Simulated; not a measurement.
PI₂ (P-1) from a database of computed structures, relaxed with r2SCAN+rVV10. The symmetry is P-1 (No. 2, triclinic); a = 4.454 Å, b = 7.063 Å, c = 7.369 Å, α = 80.8°, β = 74.1°, γ = 81.9° in the conventional setting, 36.49 Å³ an atom. P has 1 P at 2.24 Å and 2 I at 2.48–2.49 Å; I has 1 P at 2.49 Å; I has 1 P at 2.48 Å.

The axes x, y and z are those of this cell:
```
P I
1.0
     4.45415   -0.04787    0.01935
     1.07266    6.98078    0.01230
     1.99307    0.87861    7.04022
P I
2 4
Direct
  0.60477 0.14073 0.96238
  0.39523 0.85927 0.03762
  0.43871 0.22779 0.66137
  0.56129 0.77221 0.33863
  0.18098 0.30838 0.19532
  0.81902 0.69162 0.80468
```

Unstrained: With PBE the valence top lies at k = (0.448, -0.401, 0.427) and the conduction bottom at k = (0.188, -0.328, 0.036), 1.573 eV higher; the smallest vertical gap, at R, is 1.584 eV. Least and direct gap differ so little that the kind isn't settled. The lowest empty level at R lies only 8 meV higher, so the place of the conduction bottom isn't settled. With r2SCAN the valence top lies at k = (0.448, -0.401, 0.427) and the conduction bottom at R, 1.820 eV higher; the smallest vertical gap, at R, is 1.822 eV. Least and direct gap differ so little that the kind isn't settled. The lowest empty level at k = (0.188, -0.328, 0.036) lies only 25 meV higher, so the place of the conduction bottom isn't settled. HSE06 gives an indirect gap of 2.433 eV, from k = (0.448, -0.401, 0.427) to k = (0.188, -0.328, 0.036); the least direct gap is 2.437 eV at R. Least and direct gap differ so little that the kind isn't settled. The lowest empty level at R lies only 2 meV higher, so the place of the conduction bottom isn't settled. Meshes: PBE 6×4×4, r2SCAN 6×4×4, HSE06 4×2×2. Strains are changes of length per length. After each strain the atoms were relaxed again with r2SCAN+rVV10 in this cell and within any symmetry left, so distortions that break it or need a larger cell weren't tested; points keep the names that they have in the unstrained zone. Calculated for a static, non-magnetic cell.

Problem. Estimate what uniaxial -1.2 % along x, other directions held does to the gap.

Solution. PBE: the gap goes from 1.573 to 1.543 eV (-0.030 eV). r2SCAN: the gap goes from 1.820 to 1.785 eV (-0.035 eV). HSE06: the gap goes from 2.433 to 2.396 eV (-0.036 eV); the edges go from (0.448, -0.401, 0.427) → (0.188, -0.328, 0.036) to (0.432, -0.391, 0.406) → R.

Problem. Estimate what uniaxial -3.59 % along y, other directions held does to the gap.

Solution. PBE: the gap goes from 1.573 to 1.548 eV (-0.025 eV); the edges go from (0.448, -0.401, 0.427) → (0.188, -0.328, 0.036) to U → (0.161, -0.349, -0.005). r2SCAN: the gap goes from 1.820 to 1.813 eV (-0.007 eV); the edges go from (0.448, -0.401, 0.427) → R to U → (0.161, -0.349, -0.005). HSE06: the gap goes from 2.433 to 2.399 eV (-0.033 eV); the edges go from (0.448, -0.401, 0.427) → (0.188, -0.328, 0.036) to U → (0.161, -0.349, -0.005).

Problem. Apply isotropic -3.45 % on every length. How far does the gap move, against the unstrained cell?

Solution. PBE: the gap goes from 1.573 to 1.393 eV (-0.179 eV); the edges go from (0.448, -0.401, 0.427) → (0.188, -0.328, 0.036) to U → R. r2SCAN: the gap goes from 1.820 to 1.625 eV (-0.195 eV); the edges go from (0.448, -0.401, 0.427) → R to U → R. HSE06: the gap goes from 2.433 to 2.212 eV (-0.221 eV); the edges go from (0.448, -0.401, 0.427) → (0.188, -0.328, 0.036) to U → R.

No spin-orbit coupling is included; it can move band edges with weight on the heavy atoms by tenths of an eV.

Where an edge lies off the special points, it is a point of the mesh or the k point where a search put PBE's edge or least direct gap, reused for the other functionals, whose own edges may lie a little apart.

Coordinates of k points refer to the reciprocal vectors of the primitive cell of the runs.

The meshes of the hybrids are coarse, so their gaps aren't converged to the digits shown.

Wall time of the runs with 6 atoms in the input: PBE single point (4 runs), 7 to 8 s each; r2SCAN single point (4 runs), 14 to 18 s each; HSE06 single point (4 runs), 66 to 83 s each. They ran on 4 threads of Arm Neoverse V2. Launch command: `dft run input.yaml --threads 4 --pin off --max-ram 4608MiB --backend cpu --events-out ev --progress --plain --runs-dir out`. The times give a sense of scale, and aren't a controlled comparison. The hosts were shared, so the times are rough. The program was a development build.
